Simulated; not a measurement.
The system is InP.

```xyz
4
Lattice="4.1681 0.0000 0.0000 -2.0841 3.6097 0.0000 0.0000 0.0000 6.8400" Properties=species:S:1:pos:R:3 pbc="T T T"
In    0.0000    2.4065    0.0013
In    2.0841    1.2032    3.4213
P     0.0000    2.4065    2.5637
P     2.0841    1.2032    5.9837
```

Measurements of this composition are mostly on another form, of space group No. 216.

| Property | Result |
| --- | --- |
| Program | unnamed code |
| Task | relaxation of cell and atoms |
| Functional | LDA |
| Potentials or basis | built-in PAW |
| Cutoff | 420 eV (not typed: the program's choice for these potentials) |
| k mesh | 7 × 7 × 4 |
| Occupations | fermi-dirac, width 0.05 eV |
| Spin | no spin polarisation |

At the start: volume 25.73 Å³/atom.

Where does the relaxation end?

It ends after 5 steps and the volume is 24.71 Å³/atom (-3.9 %); space group P6_3mc (No. 186, to 0.05 Å).

The path:
| step | energy change (eV) | largest force (eV/Å) | volume (Å³) |
| --- | --- | --- | --- |
| 1 | 0.0000 | 0.0048 | 102.91 |
| 2 | -0.0333 | 0.0039 | 97.86 |
| 3 | -0.0353 | 0.0007 | 98.92 |
| 4 | -0.0353 | 0.0001 | 98.85 |
| 5 | -0.0345 | 0.0001 | 98.85 |

Final structure:
```
CELL_PARAMETERS angstrom
4.11150 0.00000 0.00000
-2.05575 3.56066 0.00000
0.00000 0.00000 6.75207
ATOMIC_POSITIONS crystal
In 0.33333 0.66667 0.00030
In 0.66667 0.33333 0.50030
P 0.33333 0.66667 0.37470
P 0.66667 0.33333 0.87470
```

Caveat: the plane-wave basis is chosen anew once the cell has moved, so the energies of steps on either side of that aren't comparable; the PAW data sets come from PBE, with cores solved anew for the run's functional, which leaves a small shift of forces and pressure.

Timing: the LDA cell relaxation behind this (4 atoms in its input) took 8.2 s on 2 threads of Arm Neoverse V2, with a peak memory of 0.34 GiB. The command was `dft run input.yaml --threads 2 --pin off --max-ram 5120MiB --backend cpu --events-out ev --progress --plain --runs-dir out`. The host was shared, and the program was a development build.
